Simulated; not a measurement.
**CdTe: equation of state with LDA**

Crystal: CdTe.

```
Te Cd
1.0
     4.63327    0.00000    0.00000
    -2.31663    4.01253    0.00000
     0.00000    0.00000    7.60243
Te Cd
2 2
Direct
  0.66667 0.33333 0.87464
  0.33333 0.66667 0.37464
  0.66667 0.33333 0.50036
  0.33333 0.66667 0.00036
```

Measurements of this composition are mostly on another form, of space group No. 216.

```
Program             : unnamed code
Task                : equation of state
Functional          : LDA
Potentials or basis : all-electron LAPW, scalar-relativistic
Basis error allowed : 0.002 eV/atom
k mesh              : 7 × 7 × 4
Occupations         : fermi-dirac, width 0.05 eV
Spin                : no spin polarisation
```

| Property | Result |
| --- | --- |
| Equilibrium volume | 32.92 Å³/atom (rough: see the caveat) |
| Bulk modulus at fixed shape and positions | 46 GPa (rough) |

Energy against volume, from the lowest point:
```tsv
volume (Å³/atom)	energy (meV/atom)
33.214	0.00
33.921	3.73
34.628	11.11
35.334	21.72
36.041	35.17
36.748	51.12
37.454	69.29
```

All runs of the series together: 5.3 min on 2 threads of Intel(R) Xeon(R) Processor @ 2.50GHz (Skylake/Cascade Lake), with other jobs on the host.

Caveat: the minimum lies near or beyond the end of the volumes run; the cell was scaled at fixed shape and fractional positions, which overstates the stiffness of a crystal with free parameters, most of all of layers and chains. The run has no spin-orbit coupling, so splittings on Te are missing.
